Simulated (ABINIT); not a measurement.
Crystal: NbB2.

```
Nb B
1.0
     3.08600    0.00000    0.00000
    -1.54300    2.67255    0.00000
     0.00000    0.00000    3.30600
Nb B
1 2
Direct
  0.00000 0.00000 0.00000
  0.66667 0.33333 0.50000
  0.33333 0.66667 0.50000
```

Program: ABINIT 10.8.3 (patched build). Alike in all runs: cell as given; smearing fermi-dirac 0.05 eV. Hardware: 1 thread of Arm Neoverse V1 (shared host).

**Question.** Order these runs on this cell by their wall time, lowest first.
A. task band structure; level BLYP; potentials or basis JTH PAW PBE v2.0; spin off; k mesh 10 × 10 × 8; cutoff (eV) 435; fine-grid cutoff 870.764 eV; mesh quality not flagged
B. task single point; level PBEsol; potentials or basis JTH PAW PBE v2.0; spin off; k mesh 6 × 6 × 5; cutoff (eV) 435; fine-grid cutoff 870.764 eV; mesh quality coarse
C. task band structure; level PBE; potentials or basis JTH PAW PBE v2.0; spin SOC, no magnetisation; k mesh 10 × 10 × 8; cutoff (eV) 435; fine-grid cutoff 870.764 eV; mesh quality not flagged
D. task single point; level LDA; potentials or basis JTH PAW LDA v2.0; spin off; k mesh 4 × 4 × 3; cutoff (eV) 408; fine-grid cutoff 816.342 eV; mesh quality coarse

**Answer.** D (3.2 s), B (13 s), A (38 s), C (150 s).

Caveats: some runs use coarse meshes; the atomic spheres overlap.
